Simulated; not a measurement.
# TaRu: straining the crystal, equal strain of all cell vectors

An exercise on one series of results from a longer session: the logs are not shown, and one member is left open.

Computed with an electronic-structure code (DFT r2SCAN, scalar-relativistic, plane waves, PAW, unless a step's input says otherwise).

2 further runs of the same task are left out: 2 set aside as unsound or not needed.

### Starting point

Symmetry: P4/mmm, No. 123, tetragonal system. The conventional cell has a = 3.043 Å, b = 3.043 Å, c = 3.394 Å, α = 90.00°, β = 90.00°, γ = 90.00°. Ta (site symmetry 4/mmm) is surrounded by 8 Ru at 2.74 Å and 4 Ta at 3.04 Å. Ru (site symmetry 4/mmm) is surrounded by 8 Ta at 2.74 Å and 4 Ru at 3.04 Å.

As a file:

```
CELL_PARAMETERS angstrom
3.04340 0.00000 0.00000
0.00000 3.04340 0.00000
0.00000 0.00000 3.39360
ATOMIC_POSITIONS crystal
Ta 0.50000 0.50000 0.50000
Ru 0.00000 0.00000 0.00000
```

This cell was relaxed beforehand with the same method: volume 15.72 Å³/atom, gap on the mesh none (metal).

Set-up of the first run:

Contents of input.yaml:

```yaml
crystal:
  lattice:
    - [3.0433954986, 0.0, 0.0]
    - [0.0, 3.0433954986, 0.0]
    - [0.0, 0.0, 3.3936028353]
  atoms:
    - { symbol: Ta, position: [0.5, 0.5, 0.5] }
    - { symbol: Ru, position: [0.0, 0.0, 0.0] }
basis:
  ecutwfc: 500
kpoints:
  mp_grid: { grid: [18, 18, 16] }
hamiltonian:
  xc: r2scan
scf:
  occupations: { method: gaussian, width: 0.1 }
output:
  forces: true
  stress: true
  eigenvalues: true
```

Run with:

```console
$ dft run input.yaml --threads 1 --pin off --max-ram 2560MiB --backend cpu --events-out ev --progress --plain --runs-dir out
```

Among the steps run: Reference cell for the strains; At -1.5 %; At +1.5 %; At -3.0 %; At +3.0 %; At -4.5 %; At +4.5 %.

One of the session's tables, all rows but one given; the rest of the session is left out.

| strain (%) | ΔE (meV/atom) | a (Å) | b (Å) | c (Å) |
| --- | --- | --- | --- | --- |
| -4.5 | 279.4 | 2.906 | 2.906 | 3.241 |
| -3.0 | ? | ? | ? | ? |
| -1.5 | 28.1 | 2.998 | 2.998 | 3.343 |
| +0.0 | 0.0 | 3.043 | 3.043 | 3.394 |
| +1.5 | 25.7 | 3.089 | 3.089 | 3.445 |
| +3.0 | 97.7 | 3.135 | 3.135 | 3.495 |
| +4.5 | 209.3 | 3.180 | 3.180 | 3.546 |

**Question.** Estimate the row for strain (%) = -3.0.

Worked estimate for «ΔE (meV/atom)». A straight line through the neighbours (-4.5, 279.4) and (-1.5, 28.1) gives 279.4 + (28.1 − 279.4) × (-3.0 + 4.5) / (-1.5 + 4.5) = 153.8; a parabola fitted to 3 rows on both sides gives 121.2.

The run gave: ΔE (meV/atom): 118.2; a (Å): 2.952; b (Å): 2.952; c (Å): 3.292. In «ΔE (meV/atom)» the line misses by +35.6 and the parabola by +3.0.

ΔE is over the unstrained cell. Stress in GPa, positive in compression, on the Cartesian axes of the input. 

Caveats from the session: Spin-orbit coupling is left out for Ta.

Wall time of the runs with 2 atoms in the input: r2SCAN single point (7 runs), 42 to 74 s each on one thread of Intel Xeon Platinum 8259CL (Skylake/Cascade Lake); r2SCAN cell relaxation, 2.9 min on one thread of Arm Neoverse N1. Each time covers all that its run computed. The hosts were shared, and the program was a development build.
